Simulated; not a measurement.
Input of a run:

input.yaml

```yaml
crystal:
  lattice:
    - [2.988, 0.0, 0.0]
    - [0.0, 2.988, 0.0]
    - [0.0, 0.0, 3.35]
  atoms:
    - { symbol: Rh, position: [0.0, 0.0, 0.0] }
    - { symbol: Ti, position: [0.5, 0.5, 0.5] }
hamiltonian:
  xc: pbesol
  pseudopotentials: { kind: paw }
kpoints:
  mp_grid: { grid: [9, 9, 8] }
scf:
  occupations: { method: fermi_dirac, width: 0.05 }
output:
  forces: true
  stress: true
  eigenvalues: true
relax:
  f_tol: 0.01
  max_steps: 40
  cell: { stress_tol: 0.05 }
```

Potentials or basis: built-in PAW.

The run is started by

```bash
$ dft run input.yaml --threads 2 --pin off --max-ram 5632MiB --backend cpu --events-out ev --progress --plain --runs-dir out
```

Task: Predict the band gap on the k mesh.

Result: None (metal or under the smearing width).

Task: Predict the relaxed cell.

Result: a = 2.922 Å, b = 2.922 Å, c = 3.383 Å, α = 90.00°, β = 90.00°, γ = 90.00°.

Task: Estimate the relaxed volume.

Result: 14.44 Å³/atom.

The path:
```csv
step,energy change (eV),largest force (eV/Å),volume (Å³)
1,0.0000,0.0000,29.91
2,-0.0084,0.0000,27.96
3,-0.0286,0.0000,28.93
4,-0.0289,0.0000,28.89
5,-0.0289,0.0000,28.89
6,-0.0285,0.0000,28.89
```

Caveat: the plane-wave basis is chosen anew once the cell has moved, so the energies of steps on either side of that aren't comparable; the PAW data sets come from PBE, with cores solved anew for the run's functional, which leaves a small shift of forces and pressure.

The PBEsol cell relaxation behind this (2 atoms in its input) took 17 s of wall time on 2 threads of AMD EPYC (Zen 3), with a peak memory of 0.39 GiB. The host was shared, so the time is rough. The program was a development build.
